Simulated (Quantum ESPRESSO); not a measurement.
Wanted: the native input for a Quantum ESPRESSO 7.5 run.

- Task: single point
- Functional: PBE
- Potentials or basis: SSSP 1.3 efficiency PBE
- Cutoff: 816 eV
- Density cutoff: 5987 eV
- k mesh: 10 × 10 × 10
- Occupations: fermi-dirac, width 0.05 eV
- Spin: no spin polarisation
- Mixing beta: 0.5
- Most SCF iterations: 120
- SCF threshold: 4e-10 Ry

Crystal: HfB.

```xyz
2
Lattice="0.0000 2.3100 2.3100 2.3100 0.0000 2.3100 2.3100 2.3100 0.0000" Properties=species:S:1:pos:R:3 pbc="T T T"
Hf    2.3559    2.3221    2.3290
B    -0.0290   -0.0389   -0.0347
```

The cell isn't the ideal one: atoms moved at random, drawn with an rms of 0.05 Å.

These files were run (other wordings do the same):

pw.in

```
&CONTROL
  calculation = 'scf'
  prefix = 'pwscf'
  outdir = './tmp'
  pseudo_dir = './pseudo'
  tprnfor = .true.
  tstress = .true.
  disk_io = 'nowf'
/
&SYSTEM
  ibrav = 0
  nat = 2
  ntyp = 2
  ecutwfc = 60
  ecutrho = 440
  nbnd = 13
  occupations = 'smearing'
  smearing = 'fd'
  degauss = 0.00367493
/
&ELECTRONS
  conv_thr = 4d-10
  electron_maxstep = 120
  mixing_beta = 0.5
/
ATOMIC_SPECIES
Hf   178.4900 Hf-sp.oncvpsp.upf
B     10.8100 b_pbe_v1.4.uspp.F.UPF
CELL_PARAMETERS angstrom
   0.0000000000    2.3100000000    2.3100000000
   2.3100000000    0.0000000000    2.3100000000
   2.3100000000    2.3100000000    0.0000000000
ATOMIC_POSITIONS crystal
Hf     0.4967940000    0.5114140000    0.5084570000
B     -0.0096450000   -0.0053920000   -0.0071830000
K_POINTS automatic
10 10 10 0 0 0
```

Potentials or basis: SSSP 1.3 efficiency PBE.

Command:

```bash
$ OMP_NUM_THREADS=1 pw.x -in pw.in > pw.out
```

Results of the run:

```
Pressure               : 31.4 GPa
Largest force          : 1.161 eV/Å
Band gap on the k mesh : none (metal or under the smearing width)
```

Run time: 3.8 min on 1 thread of AMD EPYC 7R43 64-Core Processor (Zen 3), with other jobs on the host, peak memory 0.22 GiB.
